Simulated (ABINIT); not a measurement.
The system is TaC.

```
Ta C
1.0
     0.00000    2.22300    2.22300
     2.22300    0.00000    2.22300
     2.22300    2.22300    0.00000
Ta C
1 1
Direct
  0.00000 0.00000 0.00000
  0.50000 0.50000 0.50000
```

Program: ABINIT 10.8.3 (patched build). Alike in all runs: cell as given; smearing fermi-dirac 0.05 eV.

Task: Order these runs on this cell by their pressure, lowest first.
A. level PBE; potentials or basis PseudoDojo NC SR PBE v0.4.1 standard; spin off; k mesh 10 × 10 × 10; cutoff (eV) 1116
B. level PBEsol; potentials or basis JTH PAW PBE v2.0; spin off; k mesh 13 × 13 × 13; cutoff (eV) 517; fine-grid cutoff 1034.03 eV
C. level HCTH407; potentials or basis JTH PAW PBE v2.0; spin SOC, no magnetisation; k mesh 10 × 10 × 10; cutoff (eV) 517; fine-grid cutoff 1034.03 eV
D. level LDA; potentials or basis JTH PAW LDA v2.0; spin off; k mesh 10 × 10 × 10; cutoff (eV) 544; fine-grid cutoff 1088.46 eV

Result: D (-8.3 GPa), C (-4.4 GPa), B (-1.2 GPa), A (6.4 GPa).

Caveats: the PAW data sets were made with another functional, which shifts forces and pressure a little (some runs).

Wall-clock times with 2 atoms in the input: LDA band structure, 24 s; PBEsol single point, 26 s; PBE band structure, 74 s; HCTH407 band structure with spin-orbit coupling, 2.7 min. They ran on one thread of Arm Neoverse V2. Launch command: `abinit run.abi > log 2>&1`. Each time covers all that its run computed. The hosts were shared, so the times are rough.
